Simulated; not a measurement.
The cell is COD entry 9008816, as deposited and not checked against the literature; nothing was relaxed. The listed cell was then made from it by scaling, straining or moving an atom.

An input for LiHg: DFT, PBEsol, all-electron PAW with datasets made for the crystal, scalar-relativistic.

Command: `dft run input.yaml --threads 1 --pin off --max-ram 3072MiB --backend cpu --events-out ev --progress --plain --runs-dir out` The run took 3.9 s on 1 thread of Intel(R) Xeon(R) 6975P-C (Granite Rapids), with other jobs on the host, peak memory 0.47 GiB.

```yaml
crystal:
  lattice:
    - [3.2760066068, 0.0, 0.0]
    - [0.0, 3.2760066068, 0.0]
    - [0.0, 0.0, 3.2760066068]
  atoms:
    - { symbol: Li, position: [0.0, 0.0, 0.0] }
    - { symbol: Hg, position: [0.5, 0.5, 0.5] }
kpoints:
  mp_grid: { grid: [12, 12, 12] }
scf:
  occupations: { method: fermi_dirac, width: 0.05 }
hamiltonian:
  xc: pbesol
  pseudopotentials: { kind: all_electron, datasets: crystal }
output:
  forces: true
  stress: true
  eigenvalues: true
  efg: { contact_densities: true }
```

The results part of the log:

```
SCF 1 converged in 8 iterations: F = -533888.276061 eV  dr2 = 1.35e-8
  Residual-converged pass: ⟨swp⟩=3.7  Hψ=2099  notcnv=0  max |occ|·‖R‖ = 5.2e-6 eV (tolerance 5.3e-6 eV)  dr2=1.39e-8  dr2_onsite=1.27e-8  max |Δocc| = 4.0e-9
  greatest PAW one-centre occupation: 0.927 electrons in one spin orbital (limit 2), on the Hg atom at site 1 (counted from 0), in its partial waves of l = 2
SCF converged after 8 iterations
Free energy (F): -533888.276061 eV
Harris-Foulkes:  -533888.276061 eV  (|F-HF|=8.96e-9)
Internal energy: -533888.271741 eV  (E = F + TS)
E sigma→0 (E₀):  -533888.273901 eV
Entropy (-TS):   -0.004320 eV (-2.160 meV/atom)
Past the cutoff: the bands carry plane waves up to 1.75 times it, of which those up to 1.5 times it add -0.000198 eV an atom, each by itself; the spheres take 0.000301 eV an atom off the energy for waves past 1.75 times it
By the cutoff:   a pressure is off by up to 0.008 GPa (1.2 times the spheres' own share and the shells' term, over an atom's volume, and 0.004 GPa: a bound that held against runs at twice the plane waves)
Past the cutoffs: a stress includes 0.0007 GPa for waves and charges beyond them, in addition to the slope of what the spheres take
In the spheres:  the bands' charges fall short by 2.4e-7 e at most (sound up to 1e-3), those of shells solved beside the bands by 2.5e-7 e (sound up to 5e-4)
Fermi energy:    13.302234 eV
--- Per-component energies (eV) ---
  The terms above E_closure are by the made datasets' own strengths, without shells solved beside the bands.
--- Forces (eV/Å), atoms counted from 1 ---
  atom   1  Li     0.00000000    -0.00000000     0.00000000
  atom   2  Hg     0.00000000     0.00000000     0.00000000
  max |Σ_I F_I| component: 5.23e-30 eV/Å
--- Stress (GPa, compression-positive) ---
       -0.664616       0.000000       0.000000
        0.000000      -0.664616       0.000000
        0.000000       0.000000      -0.664616
  P = ⅓ Tr σ = -0.6646 GPa (-6.646 kbar)
  It holds what live shells' own plane waves past their cutoff add
--- PAW observables at the nuclei: V_zz in 10²¹ V/m², potentials from the cell's mean, atoms counted from 1 ---
  atom   1  Li V_zz =    +0.000000   η = 0.0000   by run symmetry: forbidden
            electrostatic potential = -173.284599 V   contact ρ = 93.084837 e/Å³
  atom   2  Hg V_zz =    +0.000000   η = 0.0000   by run symmetry: forbidden
            electrostatic potential = -16787.600459 V   contact ρ = 14102907.064674 e/Å³
--- Band table (eV; the first three rows and the last of 84) ---
  k-point 0: bands = ["4.9809", "5.3324", "5.3324", "6.5590", "6.5590", "6.5590", "18.4599", "18.4599", "18.4599"]
  k-point 1: bands = ["5.0649", "5.3408", "5.3906", "6.5269", "6.5269", "6.5618", "17.7444", "18.6086", "18.6086"]
  k-point 2: bands = ["5.1986", "5.3639", "5.6765", "6.4410", "6.4410", "6.5695", "16.2538", "19.0433", "19.0433"]
  k-point 83: bands = ["5.4490", "5.4490", "5.4490", "7.0380", "7.0380", "14.4340", "15.6900", "15.6900", "15.6900"]
```
